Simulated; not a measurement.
## NaWO3 (Pm-3m): electronic heat capacity and spin susceptibility from the density of states

Level of theory: DFT PBE, scalar-relativistic, plane waves, PAW.

Cutoff 420 eV; k points 10×10×10 on the computed 5-atom cell (Γ-centred); Gaussian smearing, width 0.10 eV; no spin polarisation.

Relaxed cell: Pm-3m, a = 3.909 Å, b = 3.909 Å, c = 3.909 Å, α = 90.00°, β = 90.00°, γ = 90.00°, 5 atoms in the primitive cell. Whether it is the stable form of this composition wasn't checked.

The density of states at the Fermi level is 0.993 states/eV in the cell of 5 atoms (1 formula unit; both spins, tetrahedra on a 15×15×15 mesh).

Problem. What Sommerfeld coefficient and Pauli susceptibility does this give?

Solution. Per formula unit N(E_F) = 0.993 states/eV. γ = (π²/3) k_B² N(E_F) N_A = 2.357 mJ/(mol K²) per state/eV, so γ = 2.3 mJ/(mol K²), a mole of formula units. χ_P = μ_B² N(E_F) N_A = 3.23×10⁻⁵ emu/mol per state/eV gives 3.2×10⁻⁵ emu/mol. This is the bare band result: a measured γ of the same phase is as a rule larger by a factor 1 + λ from phonons and spin fluctuations, the spin part of χ is larger by the Stoner factor, and a measured χ also holds orbital and core terms. N(E_F) at one energy is sensitive to the mesh where the density of states has sharp peaks.

Spin-orbit coupling is left out, which matters for the bands of heavy elements. Spin polarisation was left out, and a magnetic state may lie lower.

Symmetry holds off the tilts and polar distortions that many cubic perovskites undergo.

Cost: 1 run of about 0.9 core-minutes, on Arm Neoverse V2 (shared hosts).